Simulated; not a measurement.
SrB6:

```
Sr B
1.0
     4.19000    0.00000    0.00000
     0.00000    4.19000    0.00000
     0.00000    0.00000    4.19000
Sr B
1 6
Direct
  0.00000 0.00000 0.00000
  0.50000 0.79300 0.50000
  0.50000 0.20700 0.50000
  0.79300 0.50000 0.50000
  0.20700 0.50000 0.50000
  0.50000 0.50000 0.79300
  0.50000 0.50000 0.20700
```

| Item | Value |
| --- | --- |
| Program | unnamed code |
| Task | relaxation of cell and atoms |
| Functional | PBEsol |
| Potentials or basis | built-in PAW |
| Cutoff | 420 eV (not typed: the program's choice for these potentials) |
| k mesh | 6 × 6 × 6 |
| Occupations | fermi-dirac, width 0.05 eV |
| Spin | no spin polarisation |

At the start: volume 10.51 Å³/atom.

How do energy, volume and symmetry change on relaxing?

It ends after 5 steps and the volume is 10.38 Å³/atom (-1.3 %); space group Pm-3m (No. 221, to 0.05 Å).

Step by step:
| step | energy change (eV) | largest force (eV/Å) | volume (Å³) |
| --- | --- | --- | --- |
| 1 | 0.0000 | 0.9518 | 73.56 |
| 2 | -0.0429 | 0.5017 | 72.58 |
| 3 | -0.0555 | 0.0105 | 72.48 |
| 4 | -0.0555 | 0.0014 | 72.64 |
| 5 | -0.0545 | 0.0016 | 72.64 |

Final structure:
```
Sr B
1.0
     4.17240    0.00000    0.00000
     0.00000    4.17240    0.00000
     0.00000    0.00000    4.17240
Sr B
1 6
Direct
  0.00000 0.00000 0.00000
  0.50000 0.79727 0.50000
  0.50000 0.20273 0.50000
  0.79727 0.50000 0.50000
  0.20273 0.50000 0.50000
  0.50000 0.50000 0.79727
  0.50000 0.50000 0.20273
```

Caveat: the plane-wave basis is chosen anew once the cell has moved, so the energies of steps on either side of that aren't comparable; the PAW data sets come from PBE, with cores solved anew for the run's functional, which leaves a small shift of forces and pressure.

Cost: the PBEsol cell relaxation behind this (7 atoms in its input) took 3.6 s on 4 threads of Arm Neoverse V2, with a peak memory of 0.37 GiB. The command was `dft run input.yaml --threads 4 --pin off --max-ram 11264MiB --backend cpu --events-out ev --progress --plain --runs-dir out`. The host was shared, and the program was a development build.
